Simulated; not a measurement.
LaTe: pressure against volume

A database entry relaxed whole under r2SCAN (Fm-3m):

```
La Te
1.0
     0.00000    3.24818    3.24818
     3.24818    0.00000    3.24818
     3.24818    3.24818    0.00000
La Te
1 1
Direct
  0.00000 0.00000 0.00000
  0.50000 0.50000 0.50000
```

The cell was scaled uniformly, its shape held, and the atoms relaxed at each volume with plane-wave PAW DFT (r2SCAN, 500 eV, 9×9×9 Γ-centred mesh, fermi-dirac occupations of width 0.100 eV; no spin, no spin-orbit coupling). One row is withheld.

```csv
volume (Å³/atom),energy over the lowest (meV/atom),pressure (GPa)
32.214,23.8,4.08
32.900,10.0,2.57
33.585,?,?
34.271,0.0,0.00
34.956,2.7,-1.08
35.641,9.8,-2.06
36.327,20.9,-2.93
```

Question: Fit the pressures of the other rows to the third-order Birch-Murnaghan form.

Answer: With f = [(V₀/V)^(2/3) − 1]/2 and P = 3B₀f(1 + 2f)^(5/2)[1 + 3(B₀′ − 4)f/2], least squares gives V₀ = 34.27 Å³ an atom, B₀ = 57.3 GPa and B₀′ = 4.5; the rows miss the fit by less than 0.01 GPa. The slope of the energies differs from these pressures by 0.10 GPa, since they are taken to zero smearing while pressures follow the free energy.

Question: What does the withheld row hold?

Answer: The fit gives 1.22 GPa at 33.585 Å³; the run gave 1.22 GPa and 2.2 meV an atom.

Caveats: the shape of the cell was held; 0 K, fixed nuclei; the symmetry was kept, and this need not be the phase that is stable at 0 K; one mesh for all volumes; pressure is positive in compression.

Run times: 8 timed runs behind this (inputs of 2 atoms) took 9.5 to 22 s of wall time each (median 9.7 s), on 2 threads of Intel Xeon Platinum 8488C (Sapphire Rapids). Launch command: `dft run input.yaml --threads 2 --pin off --max-ram 5632MiB --backend cpu --events-out ev --progress --plain --runs-dir out`. The hosts were shared, and the program was a development build.
